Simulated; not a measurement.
**Sr₃B₂S₆ — quadrupolar parameters**

The cell is a computed structure from the Materials Project (it need not be an observed phase), taken as it stands.

Space group C2/c (No. 15); a = 10.2495, b = 6.6493, c = 15.5149 Å, β = 102.24°.

```
site  Wyckoff  site symmetry       x       y       z
 Sr1       8f              1  0.6627  0.0144  0.5868
 Sr5       4e              2  0.5000  0.5204  0.7500
   B       8f              1  0.3614  0.1043  0.6352
 S11       8f              1  0.4252  0.2981  0.5705
 S13       8f              1  0.2784  0.8061  0.2200
 S17       8f              1  0.3889  0.1570  0.1078
```

One atom of each set is listed; the run and its k-mesh use a cell of 22 atoms with edges of 6.11, 6.11, 15.51 Å.

The numbers come from a DFT calculation (r2SCAN, plane waves and PAW, scalar-relativistic, 500 eV cutoff, Γ-centred 5×5×2 k-points, Fermi–Dirac smearing 0.02 eV).

C_Q = eQV_zz/h, which is 24.18 MHz for Q = 1 b and V_zz = 10²¹ V/m²; η = (V_xx − V_yy)/V_zz.

87Sr: I = 9/2, Q = 305.0 mb; B-10: I = 3, Q = 84.59 mb; ³³S: I = 3/2, Q = -69.40 mb. Q values from Pyykkö, Mol. Phys. 116, 1328 (2018).

```json
{"site": "Sr1", "atoms": "4", "first shell": "8 S at 3.03–3.19 Å", "V_xx, V_yy, V_zz (10²¹ V/m²)": "0.23, 1.98, -2.21", "η": "0.79", "C_Q (MHz)": "-16.3"}
{"site": "Sr5", "atoms": "2", "first shell": "8 S at 3.10–3.20 Å", "V_xx, V_yy, V_zz (10²¹ V/m²)": "-0.34, -0.36, 0.69", "η": "0.03", "C_Q (MHz)": "5.12"}
{"site": "B", "atoms": "4", "first shell": "3 S at 1.81–1.84 Å", "V_xx, V_yy, V_zz (10²¹ V/m²)": "-1.22, -1.36, 2.58", "η": "0.05", "C_Q (MHz)": "5.27"}
{"site": "S11", "atoms": "4", "first shell": "1 B at 1.84 Å; also 4 Sr at 3.05–3.19 Å", "V_xx, V_yy, V_zz (10²¹ V/m²)": "-0.33, -7.53, 7.87", "η": "0.92", "C_Q (MHz)": "-13.2"}
{"site": "S13", "atoms": "4", "first shell": "1 B at 1.81 Å; also 4 Sr at 3.03–3.20 Å", "V_xx, V_yy, V_zz (10²¹ V/m²)": "0.86, 8.34, -9.21", "η": "0.81", "C_Q (MHz)": "15.5"}
{"site": "S17", "atoms": "4", "first shell": "1 B at 1.83 Å; also 4 Sr at 3.10–3.15 Å", "V_xx, V_yy, V_zz (10²¹ V/m²)": "-0.13, -8.12, 8.25", "η": "0.97", "C_Q (MHz)": "-13.8"}
```

At B V_zz stands upright on the plane through its three neighbours (within 1°).

Without spin–orbit coupling (the program notes it for Sr) the gradients can shift by some per cent, and by up to a factor of two, as the program warns. Where η is near 1 the sign of V_zz means little.

Timing: the run behind this (22 atoms in its input) needed 3.1 min (wall time) on one thread of Arm Neoverse V1. Launch command: `dft run input.yaml --threads 1 --pin off --max-ram 2560MiB --backend cpu --events-out ev --progress --plain --runs-dir out`. The host was shared with other jobs. The program was a development build.
